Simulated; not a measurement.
Runs of the program on Li2S. Symmetry: Fm-3m, No. 225, cubic system. The conventional cell has a = 5.689 Å, b = 5.689 Å, c = 5.689 Å, α = 90.00°, β = 90.00°, γ = 90.00°. S (site symmetry m-3m) is surrounded by 8 Li at 2.46 Å. Li (site symmetry -43m) is surrounded by 4 S at 2.46 Å.

```csv
task,level,cell,cutoff (eV),basis error allowed,gap on the mesh (eV),pressure (GPa)
single point,PBEsol,as given,167,0.001 eV/atom,3.22,-0.8
band structure,LDA,as given,152,0.002 eV/atom,3.17,(a)
band structure,PBEsol,as given,152,0.002 eV/atom,3.22,-0.8
band structure,r2SCAN,as given,152,0.002 eV/atom,3.88,0.0
single point,PBEsol,"atoms moved at random, drawn with an rms of 0.05 Å",175,0.001 eV/atom,3.17,-0.6
```

Alike in all rows: potentials or basis all-electron LAPW, scalar-relativistic; no spin polarisation; k mesh 8 × 8 × 8; smearing fermi-dirac 0.05 eV.

Problem. Estimate the missing entries.

Solution. (a) -2.6.

A k mesh can miss the band edges.

Run times: 5 timed runs behind this (inputs of 3 atoms) needed 0.8 to 6.6 s of wall time each (median 2.3 s), on 2 threads of AMD EPYC 9R45 (Zen 5) or Intel Xeon Platinum 8375C (Ice Lake). The hosts were shared with other jobs. The program was a development build.
